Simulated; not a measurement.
How long does this run take?

```yaml
crystal:
  lattice:
    - [0.0, 5.40350956, 5.40350956]
    - [5.40350956, 0.0, 5.40350956]
    - [5.40350956, 5.40350956, 0.0]
  atoms:
    - { symbol: La, position: [0.625, 0.625, 0.125] }
    - { symbol: La, position: [0.625, 0.125, 0.625] }
    - { symbol: La, position: [0.125, 0.625, 0.625] }
    - { symbol: La, position: [0.625, 0.625, 0.625] }
    - { symbol: Zr, position: [0.125, 0.125, 0.625] }
    - { symbol: Zr, position: [0.125, 0.625, 0.125] }
    - { symbol: Zr, position: [0.625, 0.125, 0.125] }
    - { symbol: Zr, position: [0.125, 0.125, 0.125] }
    - { symbol: O, position: [0.75, 0.75, 0.75] }
    - { symbol: O, position: [0.5, 0.5, 0.5] }
    - { symbol: O, position: [0.04309247, 0.45690753, 0.04309247] }
    - { symbol: O, position: [0.79309247, 0.20690753, 0.79309247] }
    - { symbol: O, position: [0.04309247, 0.04309247, 0.45690753] }
    - { symbol: O, position: [0.45690753, 0.04309247, 0.04309247] }
    - { symbol: O, position: [0.04309247, 0.45690753, 0.45690753] }
    - { symbol: O, position: [0.45690753, 0.45690753, 0.04309247] }
    - { symbol: O, position: [0.45690753, 0.04309247, 0.45690753] }
    - { symbol: O, position: [0.20690753, 0.79309247, 0.79309247] }
    - { symbol: O, position: [0.79309247, 0.20690753, 0.20690753] }
    - { symbol: O, position: [0.20690753, 0.79309247, 0.20690753] }
    - { symbol: O, position: [0.79309247, 0.79309247, 0.20690753] }
    - { symbol: O, position: [0.20690753, 0.20690753, 0.79309247] }
kpoints:
  mp_grid: { grid: [4, 4, 4] }
scf:
  occupations: { method: fermi_dirac, width: 0.02 }
hamiltonian:
  xc: r2scan
  pseudopotentials: { kind: paw }
output:
  forces: true
  stress: true
  populations: true
  efg:
    quadrupole_moments_barn: { La: 0.206, Zr: -0.176, O: -0.02558 }
    contact_densities: true
  write_density: true
  write_potential: true
  elf: true
  volumetric_format: npy
```

```sh
dft run input.yaml --threads 1 --pin off --max-ram 2560MiB --backend cpu --events-out ev --progress --plain --runs-dir out
```

It runs on 1 thread of Intel Xeon Platinum 8259CL CPU @ 2.50GHz (Skylake/Cascade Lake) (x86_64; 16 cores open to the job, memory cap 2.5 GiB, no GPU), a shared host with a load of 0.3 a core.

Q: Estimate the wall time and the peak memory.

A: About 62 s of wall time (62 s of CPU time) and 1.7 GiB. The run holds 176 valence electrons in 110 bands, about 7991 plane waves a k-point and 8 irreducible k-points, and took 9 SCF iterations. Times on a shared host vary by tens of per cent.
